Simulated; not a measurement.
The system is MoSe2.

```
Mo Se
1.0
     3.28800    0.00000    0.00000
    -1.64400    2.84749    0.00000
     0.00000    0.00000   12.90000
Mo Se
2 4
Cartesian
  1.6440 0.9492 9.6750
  0.0000 1.8983 3.2250
  1.6440 0.9492 4.8375
  0.0000 1.8983 11.2875
  1.6440 0.9492 1.6125
  0.0000 1.8983 8.0625
```

* Program: an electronic-structure code
* Task: relaxation of cell and atoms
* Functional: PBE
* Potentials or basis: built-in PAW
* Cutoff: 420 eV (not typed: the program's choice for these potentials)
* k mesh: 9 × 9 × 2
* Occupations: fermi-dirac, width 0.05 eV
* Spin: no spin polarisation

At the start: volume 20.13 Å³/atom.

How do energy, volume and symmetry change on relaxing?

It ends after 14 steps and the volume is 24.16 Å³/atom (+20.0 %); space group P6_3/mmc (No. 194, to 0.05 Å).

Step by step:
```
step  energy change (eV)  largest force (eV/Å)  volume (Å³)
   1              0.0000                1.1024       120.78
   2             -0.1399                0.7578       129.84
   3             -0.2060                0.1587       136.46
   4             -0.2347                0.0375       133.71
   5             -0.2369                0.0261       134.92
   6             -0.2392                0.0137       137.75
   7             -0.2392                0.0011       138.23
   8             -0.2438                0.0019       138.23
   9             -0.2449                0.0202       140.35
  10             -0.2454                0.0190       142.74
  11             -0.2454                0.0001       143.41
  12             -0.2454                0.0035       144.65
  13             -0.2453                0.0011       144.93
  14             -0.2461                0.0012       144.93
```

Final structure:
```yaml
crystal:
  lattice:
    - [3.31992, 0.00000, 0.00000]
    - [-1.65996, 2.87514, 0.00000]
    - [0.00000, 0.00000, 15.18356]
  atoms:
    - { symbol: Mo, position: [0.66667, 0.33333, 0.75000] }
    - { symbol: Mo, position: [0.33333, 0.66667, 0.25000] }
    - { symbol: Se, position: [0.66667, 0.33333, 0.35993] }
    - { symbol: Se, position: [0.33333, 0.66667, 0.85993] }
    - { symbol: Se, position: [0.66667, 0.33333, 0.14007] }
    - { symbol: Se, position: [0.33333, 0.66667, 0.64007] }
```

Caveat: the volume moved by over 15 %; the plane-wave basis is chosen anew once the cell has moved, so the energies of steps on either side of that aren't comparable; this functional lacks dispersion, which binds the layers, so the pressure and a relaxed spacing across them are unreliable, and here the layers came unbound; the volume moved by +20 % from the deposited cell, more than functionals usually miss.

Time and hardware: the PBE cell relaxation behind this (6 atoms in its input) took 1.8 min on 2 threads of Intel Xeon at 2.5 GHz (Skylake/Cascade Lake), with a peak memory of 0.56 GiB. Launch command: `dft run input.yaml --threads 2 --pin off --max-ram 5632MiB --backend cpu --events-out ev --progress --plain --runs-dir out`. The host was shared, so the time is rough. The program was a development build.
